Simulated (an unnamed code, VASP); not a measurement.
Sb: VASP beside the unnamed code

```
Sb
1.0
     2.15420    1.24373    3.75800
    -2.15420    1.24373    3.75800
     0.00000   -2.48746    3.75800
Sb
2
Direct
  0.76651 0.76651 0.76651
  0.23349 0.23349 0.23349
```

Alike in both runs: task relaxation of cell and atoms; functional PBE exchange alone; k mesh 8 × 8 × 8; occupations fermi-dirac, width 0.05 eV; no spin polarisation.

|  | VASP | unnamed code |
| --- | --- | --- |
| version | VASP 6.6.1 | unnamed code |
| potentials or method | VASP PAW PBE potentials, release 64 (Sb) | unnamed-code PAW |
| plane-wave cutoff (eV) | 600 | 420 |
| valence electrons in the cell | 10 | 30 |

The unnamed code gave:

```
relaxed volume (Å³/atom)                                     : 64.27
relaxed cell length with the largest relative difference (Å) : 8.006
energy change over the relaxation (meV/atom)                 : -426
```

Estimate VASP's values.

relaxed volume (Å³/atom): 62.23; relaxed cell length with the largest relative difference (Å): 7.766; energy change over the relaxation (meV/atom): -424.

The two sets of potentials don't hold the same shells in valence.

Caveats: the volume moved by over 15 %; the volume moved by +106 % from the deposited cell, more than functionals usually miss (VASP); the plane-wave basis is chosen anew once the cell has moved, so the energies of steps on either side of that aren't comparable (unnamed code); the volume moved by +113 % from the deposited cell, more than functionals usually miss (unnamed code); the PAW data sets come from PBE, with cores solved anew for the run's functional, which leaves a small shift of forces and pressure (unnamed code). Zero-point motion and thermal expansion aren't in these numbers.

Time and hardware:

|  | VASP | unnamed code |
| --- | --- | --- |
| wall time | not given | 90 s |
| run on | 1 core | 2 threads |
| processor | Intel Xeon 6975P-C (Granite Rapids) | Arm Neoverse V1 |
| launch command | `mpirun -np 1 vasp_std > vasp.out` | `dft run input.yaml --threads 2 --pin off --max-ram 5120MiB --backend cpu --events-out ev --progress --plain --runs-dir out` |

Each time is that of a single run on a host shared with other jobs, which can slow it. The unnamed code's time covers its whole relaxation, of 35 steps. The unnamed code was a development build.
